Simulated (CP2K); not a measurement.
ScB2:

```xyz
3
Lattice="3.1500 0.0000 0.0000 -1.5750 2.7280 0.0000 0.0000 0.0000 3.5200" Properties=species:S:1:pos:R:3 pbc="T T T"
Sc    0.0000    0.0000    0.0000
B     1.5750    0.9093    1.7600
B     0.0000    1.8187    1.7600
```

| Property | Result |
| --- | --- |
| Program | CP2K 2026.2 |
| Task | single point |
| Functional | PBEsol |
| Potentials or basis | POTENTIAL_UZH Sc GTH-PBE-q11, B GTH-PBE-q3; TZVP-MOLOPT-PBE-GTH basis |
| Density cutoff | 6123 eV |
| k mesh | 10 × 10 × 8 |
| Occupations | fermi-dirac, width 0.05 eV |
| Spin | no spin polarisation |

On this cell: pressure -4.4 GPa; largest force under 0.003 eV/Å; band gap on the k mesh none (metal or under the smearing width).

The same run follows on a disturbed copy (atoms moved at random, drawn with an rms of 0.05 Å):

```
Sc B
1.0
     3.15000    0.00000    0.00000
    -1.57500    2.72798    0.00000
     0.00000    0.00000    3.52000
Sc B
1 2
Direct
  0.00754 0.99281 0.99273
  0.64789 0.34442 0.50063
  0.34732 0.66109 0.48738
```

Q: What does the disturbed cell give?

A: The energy (extrapolated to zero smearing) moves by +48.1 meV/atom; pressure -2.8 GPa; largest force 2.161 eV/Å; band gap on the k mesh none (metal or under the smearing width).

Forces on the atoms (eV/Å):
```
Sc  -0.400  0.224  0.059
B    1.937 -0.898 -0.334
B   -1.536  0.675  0.285
```

Stress tensor (GPa, compression positive):
```
-1.91 -0.14 -0.01
-0.14 -3.15 -0.03
-0.01 -0.03 -3.32
```

Caveats: the potentials were made for another functional, which shifts forces and pressure; the basis of atomic orbitals isn't converged, which shifts pressures, moduli and gaps.

Timing: of two timed runs behind this (PBEsol single point; inputs of 3 atoms), the shorter took 3.1 min of wall time and the longer 5.8 min, on one thread of Arm Neoverse N1. Launch command: `OMP_NUM_THREADS=1 cp2k.psmp -i scb2_scf.inp -o scb2_scf.out`. The hosts were shared, so the times are rough.
